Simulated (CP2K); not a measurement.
An input for CP2K 2026.2 (NiTe2):

nite2_scf.inp

```
&GLOBAL
  PROJECT nite2_scf
  RUN_TYPE ENERGY_FORCE
  PRINT_LEVEL LOW
&END GLOBAL
&FORCE_EVAL
  METHOD QS
  STRESS_TENSOR ANALYTICAL
  &DFT
    BASIS_SET_FILE_NAME BASIS_MOLOPT
    POTENTIAL_FILE_NAME GTH_POTENTIALS
    UKS T
    MULTIPLICITY 5
    PLUS_U_METHOD MULLIKEN
    &MGRID
      CUTOFF 600
      REL_CUTOFF 60
      NGRIDS 5
    &END MGRID
    &QS
      METHOD GPW
      EPS_DEFAULT 1.0E-9
    &END QS
    &KPOINTS
      SCHEME MONKHORST-PACK 6 6 4
      GAMMA_CENTERED T
      SYMMETRY T
      SYMMETRY_BACKEND SPGLIB
    &END KPOINTS
    &SCF
      SCF_GUESS ATOMIC
      EPS_SCF 1.0E-6
      MAX_SCF 150
      ADDED_MOS 15 19
      CHOLESKY OFF
      EPS_EIGVAL 1.0E-7
      &DIAGONALIZATION ON
        ALGORITHM STANDARD
      &END DIAGONALIZATION
      &MIXING ON
        METHOD BROYDEN_MIXING
        ALPHA 0.2
        BETA 1.5
        NBUFFER 10
      &END MIXING
      &SMEAR ON
        METHOD GAUSSIAN
        SIGMA [eV] 0.05
      &END SMEAR
    &END SCF
    &XC
      &XC_FUNCTIONAL
        &GGA_X_PBE_SOL
        &END GGA_X_PBE_SOL
        &GGA_C_PBE_SOL
        &END GGA_C_PBE_SOL
      &END XC_FUNCTIONAL
    &END XC
    &PRINT
      &KPOINTS ON
      &END KPOINTS
      &MULLIKEN ON
      &END MULLIKEN
      &MO ON
        ENERGIES T
        OCCUPATION_NUMBERS T
        &EACH
          QS_SCF 0
        &END EACH
        ADD_LAST NUMERIC
      &END MO
      &E_DENSITY_CUBE ON
        STRIDE 2
      &END E_DENSITY_CUBE
      &V_HARTREE_CUBE ON
        STRIDE 2
      &END V_HARTREE_CUBE
      &ELF_CUBE ON
        STRIDE 2
      &END ELF_CUBE
      &PLUS_U ON
        &EACH
          QS_SCF 0
        &END EACH
        ADD_LAST NUMERIC
      &END PLUS_U
    &END PRINT
  &END DFT
  &SUBSYS
    &CELL
      ABC 3.8609975500 3.8609975506 5.2969990700
      ALPHA_BETA_GAMMA 90.0000000000 90.0000000000 120.0000000809
      PERIODIC XYZ
    &END CELL
    &COORD
      SCALED
      Ni  0.0000000000 0.0000000000 0.0000000000
      Te  0.3333333333 0.6666666667 0.2500000000
      Te  0.6666666667 0.3333333333 0.7500000000
    &END COORD
    &KIND Ni
      BASIS_SET DZVP-MOLOPT-SR-GTH-q18
      POTENTIAL GTH-PBE-q18
      MAGNETIZATION 4.0
      &DFT_PLUS_U
        L 2
        U_MINUS_J [eV] 4.0
        U_RAMPING [eV] 1.0
      &END DFT_PLUS_U
    &END KIND
    &KIND Te
      BASIS_SET DZVP-MOLOPT-SR-GTH-q6
      POTENTIAL GTH-PBE-q6
    &END KIND
    &PRINT
      &ATOMIC_COORDINATES ON
      &END ATOMIC_COORDINATES
      &CELL ON
      &END CELL
      &SYMMETRY ON
      &END SYMMETRY
    &END PRINT
  &END SUBSYS
  &PRINT
    &FORCES ON
    &END FORCES
    &STRESS_TENSOR ON
    &END STRESS_TENSOR
  &END PRINT
&END FORCE_EVAL
```

Potentials or basis: GTH_POTENTIALS Ni GTH-PBE-q18, Te GTH-PBE-q6; DZVP-MOLOPT-SR-GTH basis.

The run is started by

```sh
$ OMP_NUM_THREADS=2 cp2k.psmp -i nite2_scf.inp -o nite2_scf.out
```

Question: Does this run start?

Answer: The run stopped without a result. It printed:

nite2_scf.out:

```text

 CP2K| version string:                                       CP2K version 2026.2
 CP2K| Input file name                                             nite2_scf.inp

 GLOBAL| Force Environment number                                              1
 GLOBAL| Basis set file name                                        BASIS_MOLOPT
 GLOBAL| Potential file name                                      GTH_POTENTIALS
 GLOBAL| MM Potential file name                                     MM_POTENTIAL
 GLOBAL| Coordinate file name                                      __STD_INPUT__
 GLOBAL| Method name                                                        CP2K
[... 36 lines left out ...]
 *******************************************************************************
 *   ___                                                                       *
 *  /   \                                                                      *
 * [ABORT]                                                                     *
 *  \___/        Magnetization value cannot be imposed for this atom type      *
 *    |                                                                        *
 *  O/|                                                                        *
 * /| |                                                                        *
 * / \                                                    qs_kind_types.F:3524 *
 *******************************************************************************

 ===== Routine Calling Stack =====

            1 CP2K
```

Time and hardware: the PBEsol+U single point behind this (3 atoms in its input) lasted 0.25 s of wall time on 2 threads of Arm Neoverse V1. The host was shared with other jobs.
